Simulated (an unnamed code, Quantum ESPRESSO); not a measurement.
This is a calculation of Fe for Quantum ESPRESSO 7.5 (ASE script). This isn't the form of Fe at room conditions, which is bcc.

The input run.py:

```python
import numpy as np
from ase.calculators.espresso import Espresso, EspressoProfile
from ase import Atoms

atoms = Atoms(['Fe', 'Fe'],
              cell=[[2.4153734936, 0.0, 0.0], [1.2012560615, 2.3586740141, 0.0], [0.0072576999, -0.0001609533, 4.2730867543]],
              scaled_positions=[[0.13699537, 0.22948466, 0.2499991], [0.86300463, 0.77051534, 0.7500009]],
              pbc=True)
atoms.set_initial_magnetic_moments([3.0, 3.0])

input_data = {
    'control': {'calculation': 'scf', 'prefix': 'pwscf', 'outdir': './tmp', 'tprnfor': True, 'tstress': True, 'disk_io': 'nowf'},
    'system': {'ecutwfc': 56.0, 'ecutrho': 448.0, 'nbnd': 27, 'occupations': 'smearing', 'smearing': 'fd', 'degauss': 0.00367493, 'nspin': 2},
    'electrons': {'conv_thr': 4e-10, 'electron_maxstep': 120, 'mixing_beta': 0.3},
}
pseudopotentials = {'Fe': 'fe_pbesol_v1.5.uspp.F.UPF'}
profile = EspressoProfile(command='mpirun -n 2 pw.x -nk 2', pseudo_dir='pseudo')
dft = Espresso(profile=profile, input_data=input_data, pseudopotentials=pseudopotentials, kpts=(12, 11, 6), koffset=(0, 0, 0))
atoms.calc = dft

print(f'energy {atoms.get_potential_energy():.8f} eV')
print('forces (eV/A)')
print(np.round(atoms.get_forces(), 6))
print('stress (eV/A^3, Voigt)')
print(np.round(atoms.get_stress(), 8))
print(f'Fermi level {dft.get_fermi_level():.4f} eV')
```

Potentials or basis: GBRV 1.5 PBEsol.

Command:

```bash
$ OMP_NUM_THREADS=1 python run.py
```

Task: Set up the same calculation for the unnamed code. Potentials or basis there: all-electron LAPW, scalar-relativistic.

Result: As run (cutoffs and basis follow the program's own potentials, and thresholds, step limits or extra output files can differ):

The input input.yaml:

```yaml
crystal:
  lattice:
    - [2.4153734936, 0.0, 0.0]
    - [1.2012560615, 2.3586740141, 0.0]
    - [0.0072576999, -0.0001609533, 4.2730867543]
  atoms:
    - { symbol: Fe, position: [0.13699537, 0.22948466, 0.2499991], spin: 3.0 }
    - { symbol: Fe, position: [0.86300463, 0.77051534, 0.7500009], spin: 3.0 }
kpoints:
  mp_grid: { grid: [12, 11, 6] }
scf:
  occupations: { method: fermi_dirac, width: 0.05 }
hamiltonian:
  xc: pbesol
  pseudopotentials: { kind: all_electron, lapw: { basis_error: 0.001 } }
magnetization:
  spin_polarized: true
output:
  forces: true
  stress: true
  eigenvalues: true
```

Potentials or basis: all-electron LAPW, scalar-relativistic.

The run is started by

```sh
$ dft run input.yaml --threads 2 --pin off --max-ram 6144MiB --backend cpu --events-out ev --progress --plain --runs-dir out
```

Both were run:

|  | Quantum ESPRESSO | unnamed code |
| --- | --- | --- |
| Pressure | -10.4 GPa | -11.9 GPa |
| Net moment | 5.14 μB per cell | 5.00 μB per cell |
| Absolute moment | 5.33 μB per cell | 5.18 μB per cell |

Where the unnamed code's input types no cutoff or centring, it takes its own default and a Γ-centred mesh.

The magnetic state is the one that the start led to; the real crystal's order can differ.

The cell lies far from this level's equilibrium.

Pressure is positive in compression.

Wall time with 2 atoms in the input: PBEsol single point in the unnamed code, 2.7 min on 2 threads of Intel Xeon at 2.5 GHz (Skylake/Cascade Lake), shared with other jobs. The unnamed code was a development build.
